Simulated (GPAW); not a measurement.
**WC (Qusongite) in GPAW: the effect of target pressure**

Crystal: WC (Qusongite).

```
W C
1.0
     2.90650    0.00000    0.00000
    -1.45325    2.51710    0.00000
     0.00000    0.00000    2.83660
W C
1 1
Cartesian
  0.0000 0.0000 0.0000
  1.4533 0.8390 1.4183
```

Alike in all runs:

* Program: GPAW 26.7.0
* Task: relaxation of cell and atoms
* Functional: PBEsol
* Potentials or basis: PAW data sets generated in the run's folder for this functional
* Cutoff: 800 eV
* Basis: pw
* k mesh: 8 × 8 × 7
* Occupations: fermi-dirac, width 0.05 eV
* Spin: no spin polarisation

Each run relaxes the cell or the atoms first.

| target pressure | target pressure | relaxed volume (Å³/atom) |
| --- | --- | --- |
| 0 GPa | - | 10.27 |
| 2 GPa | 2 GPa | 10.22 |
| 5 GPa | 5 GPa | 10.15 |
| 10 GPa | 10 GPa | 10.04 |
| 20 GPa | 20 GPa | 9.83 |
| 30 GPa | 30 GPa | ? |

What does the run with target pressure 30 GPa give?

Relaxed volume 9.64 Å³/atom.

Worked out: In Murnaghan's law V^(-B') rises as a straight line in P. The other rows fit best with B' = 3.5, V0 = 10.27 Å³/atom and B0 = 424 GPa, which gives 9.64 Å³/atom at 30 GPa, against the run's 9.64.

Caveats: the real-space grid changes only in steps as the cell moves.

Runs at the PBE level aren't shown here.

Run times: 6 timed runs behind this (PBEsol cell relaxation; inputs of 2 atoms) took 29 to 51 s of wall time each (median 39 s), on one thread of Arm Neoverse V2. The hosts were shared, so the times are rough.
